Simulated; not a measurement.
Theory: DFT PBE, scalar-relativistic, plane waves, PAW. All cells share a 420 eV cutoff and Γ-centred k meshes spaced at most about 0.3 Å⁻¹ (about 0.25 or finer for metals, 2π included). No spin polarisation.

All energies are static (0 K, no zero-point motion).

Problem. Which of these relaxed structures of ZrRe2 is the lowest in energy?
A.

Space group P4/nmm:1 (No. 129). a = 4.200 Å, b = 4.200 Å, c = 6.568 Å, α = 90.00°, β = 90.00°, γ = 90.00°
| atom | site | symmetry | x | y | z |
| --- | --- | --- | --- | --- | --- |
| Zr | 2c | 4mm | 0.0000 | 0.5000 | 0.6484 |
| Re | 2a | -4m2 | 0.0000 | 0.0000 | 0.0000 |
| Re | 2c | 4mm | 0.0000 | 0.5000 | 0.2149 |

B.

Space group P6_3/mmc (No. 194). a = 2.844 Å, b = 2.844 Å, c = 14.516 Å, α = 90.00°, β = 90.00°, γ = 120.00°
```json
{"atom": "Zr", "site": "2b", "symmetry": "-6m2", "x": "0.0000", "y": "0.0000", "z": "0.2500"}
{"atom": "Re", "site": "4f", "symmetry": "3m.", "x": "0.3333", "y": "0.6667", "z": "0.0721"}
```

C.

Space group P6/mmm (No. 191). a = 4.516 Å, b = 4.516 Å, c = 2.980 Å, α = 90.00°, β = 90.00°, γ = 120.00°
```
atom  site  symmetry       x       y       z
  Zr    1a     6/mmm  0.0000  0.0000  0.0000
  Re    2d      -6m2  0.3333  0.6667  0.5000
```

Solution. A. The next of these, B, lies 49 meV/atom higher. Forms: A Cu2Sb type, P4/nmm; B P6_3/mmc; C P6/mmm. Counting all near atoms (those within 1.25 times the shortest distance at each site; a plus sign parts nearer from farther groups; a slash parts the counts of unlike sites): A has Zr 9+4, Re 4+5/4+8; B has Zr 12, Re 12; C has Zr 14, Re 3+8. All come from invented guesses. The lowest form computed isn't among them: it has the hexagonal Laves (C14) type, space group P6_3/mmc (No. 194), 17.6 Å³/atom, is reached from a cell as deposited in COD and lies 0.49 eV/atom below the best shown. Even the lowest of the cells shown lies +0.13 eV/atom against the elements.

These runs have no spin–orbit coupling, which can matter for Re. Cells relaxed within their symmetry can be saddle points. Some types were kept out of the candidates beforehand, so the set may lack a known form.
